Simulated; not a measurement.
A run of the program is set up as follows.

The input input.yaml:

```yaml
crystal:
  lattice:
    - [4.160937, 0.0, 0.0]
    - [0.0, 4.160937, 0.0]
    - [0.0, 0.0, 3.887643]
  atoms:
    - { symbol: Cu, position: [0.5, 0.0, 0.5] }
    - { symbol: Cu, position: [0.0, 0.5, 0.5] }
    - { symbol: Cu, position: [0.0, 0.0, 0.0] }
    - { symbol: O, position: [0.0, 0.0, 0.5] }
    - { symbol: O, position: [0.5, 0.0, 0.0] }
    - { symbol: O, position: [0.0, 0.5, 0.0] }
hamiltonian:
  xc: pbesol
  pseudopotentials: { kind: paw }
kpoints:
  mp_grid: { grid: [7, 7, 7] }
scf:
  occupations: { method: fermi_dirac, width: 0.05 }
output:
  forces: true
  stress: true
  eigenvalues: true
```

Potentials or basis: built-in PAW.

Launch:

```console
$ dft run input.yaml --threads 2 --pin off --max-ram 5632MiB --backend cpu --events-out ev --progress --plain --runs-dir out
```

(1) Estimate the pressure.

(2) Estimate the band gap on the k mesh.

Answers

(1) -5.5 GPa.

(2) none (metal or under the smearing width).

Caveat: the pressure holds a Pulay correction of +0.7 GPa for the finite cutoff; an odd number of electrons without spin polarisation forces a metal; a magnetic or distorted state may lie lower; the run has no spin polarisation; semilocal functionals often make such compounds metallic where correlation or magnetic order opens a gap, which also shifts bond lengths; the PAW data sets come from PBE, with cores solved anew for the run's functional, which leaves a small shift of forces and pressure.
